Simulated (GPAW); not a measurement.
**AlCo3C in GPAW: convergence with smearing width (eV)**

Input of the first run (smearing width (eV) 0.5); the others differ in this setting and in those tied to it:

run.py

```python
from ase.dft.bandgap import bandgap
from ase.io import read, write
from ase.units import GPa
from gpaw import GPAW, PW

atoms = read('POSCAR')
atoms.set_initial_magnetic_moments([2.0, 2.0, 2.0, 0.0, 0.0])

calc = GPAW(mode=PW(800),
            xc='MGGA_X_R2SCAN+MGGA_C_R2SCAN',
            kpts={'size': (6, 6, 6), 'gamma': True},
            occupations={'name': 'fermi-dirac', 'width': 0.5},
            nbands=35,
            convergence={'density': 1e-05, 'energy': 1e-05},
            maxiter=100,
            txt='gpaw.txt')
atoms.calc = calc
energy = atoms.get_potential_energy()
forces = atoms.get_forces()
stress = atoms.get_stress()
calc.write('gs.gpw')
write('result.traj', atoms)
print(f'Energy: {energy:.6f} eV')
print('Forces (eV/A):')
print(forces.round(4))
print('Stress (GPa):', (stress / GPa).round(3))
print('Moments:', calc.get_magnetic_moments().round(3))
print('Fermi level:', round(calc.get_fermi_level(), 4), 'eV')
print(f'Gap: {bandgap(calc)[0]:.4f} eV, direct: {bandgap(calc, direct=True)[0]:.4f} eV')
```

POSCAR

```
AlCo3C
1.0
    3.7229110000      0.0000000000      0.0000000000
    0.0000000000      3.7229110000      0.0000000000
    0.0000000000      0.0000000000      3.7229110000
Co Al C
3 1 1
Direct
    0.5000000000      0.5000000000      0.0000000000
    0.5000000000      0.0000000000      0.5000000000
    0.0000000000      0.5000000000      0.5000000000
    0.0000000000      0.0000000000      0.0000000000
    0.5000000000      0.5000000000      0.5000000000
```

Potentials or basis: GPAW PAW data sets (gpaw-data 1.2.1), pw.

Run with:

```sh
$ OMP_NUM_THREADS=1 python run.py
```

The cell comes from a database or a generator and needn't be the stable form of this composition.

Hardware: 1 thread of Arm Neoverse V1 (shared host).

Task: The values tried are 0.5, 0.3, 0.2, 0.15, 0.1, 0.05, 0.025, 0.01, loosest first. From which on does the energy stay within 1 meV/atom of the tightest run that finished?

Result: From 0.1 on.

| smearing width (eV) | energy less the tightest run, at zero smearing (meV/atom) | pressure (GPa) | largest site moment (μB) | SCF cycles | CPU time (s) | peak memory (GiB) |
| --- | --- | --- | --- | --- | --- | --- |
| 0.5 | 45.94 | 2.21 | 0.00 | 27 | 430 | 0.37 |
| 0.3 | 18.04 | 0.89 | 0.87 | 16 | 240 | 0.36 |
| 0.2 | 5.98 | 0.53 | 0.96 | 15 | 230 | 0.36 |
| 0.15 | 1.95 | 0.45 | 0.99 | 15 | 230 | 0.36 |
| 0.1 | 0.12 | 0.38 | 1.00 | 15 | 230 | 0.36 |
| 0.05 | 0.01 | 0.20 | 0.99 | 15 | 230 | 0.37 |
| 0.025 | 0.00 | -0.01 | 0.98 | 16 | 250 | 0.36 |
| 0.01 | timed out after 270 s | - | - | - | - | - |

Against the tightest run, the largest site moment stays within 0.02 μB from 0.05 on. Not settled before the last step: the pressure (to 0.1 GPa). Narrower smearing needs a denser k mesh, so at a fixed mesh the narrowest width isn't the most accurate. The tightest run that finished is the yardstick and may itself not be fully converged.

Caveat, for the tightest run too: the PAW data sets were made with another functional, which shifts forces and pressure a little.
